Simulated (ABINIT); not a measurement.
Here is an ABINIT 10.8.3 (patched build) calculation.

File run.abi:

```
pp_dirpath "./"
pseudos "21_Sc_11_2.4_2.5_pbe_n_v1.0.psp8, 09_F_7_1.5_1.5_pbe_n_v1.0.psp8"

acell 3*1.0 Angstrom
rprim
     4.0124500000     0.0000000000     0.0000000000
     0.0000000000     4.0124500000     0.0000000000
     0.0000000000     0.0000000000     4.0124500000
ntypat 2
znucl 21 9
natom 4
typat 1 2 2 2
xcart
     0.0000000000     0.0000000000     0.0000000000
     0.0000000000     0.0000000000     3.7912157944
     0.0000000000     3.7912157944     0.0000000000
     3.7912157944     0.0000000000     0.0000000000

ecut 29.0

kptopt 1
ngkpt 3 3 3
nshiftk 1
shiftk 0.0 0.0 0.0

ixc -402

nband 20
occopt 3
tsmear 0.05 eV

nstep 60
toldfe 1.0e-7

iomode 3
prtwf 0
prtden 0
prteig 0
prtebands 0
```

Potentials or basis: SPMS NC PBE v1.0.

Run with:

```console
$ mpirun --bind-to none -np 4 abinit run.abi > log 2>&1
```

(1) Predict the band gap on the k mesh.

## Answers

(1) 9.22 eV, indirect (least direct gap 9.61 eV).

Caveat: the k mesh is coarse (spacing up to 0.52 Å⁻¹), so the values aren't converged, least of all with exact exchange; exact exchange is summed on a coarse mesh, which widens gaps by tenths of an eV; an odd mesh through Γ misses points on the zone boundary, where band edges often lie.

Timing: the B3LYP single point behind this (4 atoms in its input) took 13 min on 4 MPI ranks of Arm Neoverse V1. The host was shared with other jobs.
